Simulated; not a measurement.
Runs of the program on SrTl. It takes space group Pm-3m (No. 221, cubic). The conventional cell has a = 4.032 Å, b = 4.032 Å, c = 4.032 Å, α = 90.00°, β = 90.00°, γ = 90.00°. Tl (site symmetry m-3m) has 8 Sr at 3.49 Å as nearest neighbours. Sr (site symmetry m-3m) is surrounded by 8 Tl at 3.49 Å.

```csv
level,cutoff (eV),gap on the mesh (eV),pressure (GPa)
HSE06,420,none,(b)
PBEsol,420,none,-0.4
PBE0,420,none,0.5
LDA,420,none,-1.9
r2SCAN,500,none,(a)
r2SCAN0,500,none,0.0
```

Alike in all rows: task projected density of states; potentials or basis built-in PAW; no spin polarisation; cell as given; k mesh 4 × 4 × 4; smearing fermi-dirac 0.05 eV; the mesh is coarse, so values aren't converged.

**Question.** Estimate the missing entries.

**Answer.** (a) 0.4; (b) 1.1.

Caveats: all runs use coarse meshes; the PAW data sets come from PBE, with cores solved anew for the run's functional, which leaves a small shift of forces and pressure; the thresholds are loose for stress (some runs).

A k mesh can miss the band edges, and the runs leave out spin-orbit coupling on Sr, Tl.

A gap of «none» marks a metal or a gap under the smearing width.

Timing: 6 timed runs behind this (inputs of 2 atoms) took 1.1 to 16 s of wall time each (median 6.9 s), on 2 threads of Arm Neoverse V2. Launch command: `dft run input.yaml --threads 2 --pin off --max-ram 5632MiB --backend cpu --events-out ev --progress --plain --runs-dir out`. The hosts were shared, and the program was a development build.
